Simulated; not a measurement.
# ZrSiO4: C on a Zr site

Level of theory: PBEsol, no spin polarisation, scalar-relativistic; plane waves to 420 eV (PAW set soft_2), k-mesh 2×2×2.

The relaxed host crystal (Kohn–Sham gap 4.70 eV):

```
Zr Si O
1.0
    -3.30809    3.30809    2.98847
     3.30809   -3.30809    2.98847
     3.30809    3.30809   -2.98847
Zr Si O
2 2 8
Direct
  0.00000 0.00000 0.00000
  0.75000 0.25000 0.50000
  0.50000 0.50000 0.00000
  0.25000 0.75000 0.50000
  0.13461 0.31898 0.81563
  0.06898 0.75335 0.68437
  0.06898 0.38461 0.31563
  0.50335 0.31898 0.18437
  0.68102 0.49665 0.81563
  0.61539 0.93102 0.68437
  0.24665 0.93102 0.31563
  0.68102 0.86539 0.18437
```

Supercell of 36 atoms, rows of the matrix [[0,-1,-1],[1,0,1],[-2,-1,0]] times the cell vectors; C on a Zr site at (0.000, 0.000, 0.000) in fractions of the cell above. Atoms are relaxed at the host's cell. The cell loses 1 of its 6 Zr, so this is a heavily doped crystal.

Distances from the C atom (Å), by shell of the perfect crystal:

```csv
shell,perfect crystal,"relaxed, charge 0"
4 O,2.13,2.13
4 O,2.26,2.34
2 Si,2.99,2.96
```

```tsv
charge	gap of the cell on the mesh (eV)	carriers
0	0.00	in a band of the host or near its edge
```

On this mesh the host's own supercell has a gap of 4.73 eV.

At charge 0 a carrier lies in a band of the host or at its edge (levels aligned by the semicore states), so it isn't shown to be bound to the defect (semilocal functionals spread carriers too far and can miss a bound one), and no level is taken from that state.

No formation energy is given, since the neutral cell holds a carrier in a band.

Relaxed cell at charge 0:

```
ZrSiO4 C_Zr charge 0
1.0
    -6.6162    0.0000    0.0000
     0.0000    6.6162    0.0000
     3.3081   -3.3081   -8.9654
C Zr Si O
1 5 6 24
Direct
  0.3333 0.3333 0.6667
  0.6665 0.6665 0.3329
  0.0002 0.0002 0.0004
  0.2502 0.7502 0.5004
  0.5833 0.0833 0.1667
  0.9165 0.4165 0.8329
  0.8333 0.8333 0.6667
  0.1683 0.1683 0.3366
  0.4984 0.4984 0.9968
  0.7500 0.2500 0.5001
  0.0833 0.5833 0.1667
  0.4166 0.9166 0.8332
  0.8941 0.7110 0.7882
  0.2236 0.0315 0.4472
  0.5600 0.3755 0.1200
  0.6288 0.3122 0.6245
  0.9562 0.6425 0.2851
  0.2929 0.9771 0.9543
  0.9957 0.3122 0.6245
  0.3289 0.6425 0.2851
  0.6613 0.9771 0.9543
  0.2236 0.4158 0.4472
  0.5600 0.7445 0.1200
  0.8941 0.0772 0.7882
  0.9557 0.7726 0.5451
  0.2912 0.1067 0.2134
  0.6352 0.4430 0.8861
  0.6895 0.3738 0.3791
  0.0241 0.7104 0.0482
  0.3544 0.0379 0.7089
  0.6895 0.0053 0.3791
  0.0241 0.3378 0.0482
  0.3544 0.6710 0.7089
  0.9221 0.1067 0.2134
  0.2509 0.4430 0.8861
  0.5894 0.7726 0.5451
```

Caveats: semilocal functionals make gaps too small, which shifts levels too; small supercell, so energies and levels can be off by tenths of an eV; the atoms kept the symmetry of the start, so a distorted state could lie lower; C is far smaller than the atom it replaces and is held at the site's centre by symmetry, which is probably a saddle, so distances and energy may not be the defect's.

Carbon at the zirconium site makes hardly any bonds to its surroundings. The nearer oxygens stay at 2.13 Å and the outer four move away from 2.26 to 2.34 Å, all far beyond a normal C–O bond. The small carbon atom cannot span a cavity sized for Zr, and the oxygens remain anchored by their strong Si–O bonds.

The closed gap is at first sight surprising, since C and Zr can both be tetravalent and a simple isovalent substitution should leave no carriers. Tetravalence in carbon, however, depends on short covalent bonds that push the antibonding C–O states well above the filled oxygen levels. Without them, the deep C 2s shell probably keeps its electron pair, so that carbon acts more like a divalent cation and leaves holes in the O 2p valence band. The metallic result therefore suggests an unfavourable bonding geometry rather than intrinsic acceptor behaviour of carbon in zircon. Whether an off-centre, carbonate-like arrangement would restore the gap remains untested.

Cost: 4 of the runs behind this (inputs of 12 to 36 atoms) needed 3.7 to 24 s of wall time each, on 8 threads of Arm Neoverse V1. Of these: PBEsol single point (36 atoms), 3.7 s; PBEsol cell relaxation (12 atoms), 19 s; PBEsol relaxation (36 atoms), 24 s. Launch command: `dft run input.yaml --threads 8 --pin off --max-ram 16384MiB --backend cpu --events-out ev --progress --plain --runs-dir out`. Each time covers all that its run computed. The machines were shared, and the program was a development build.
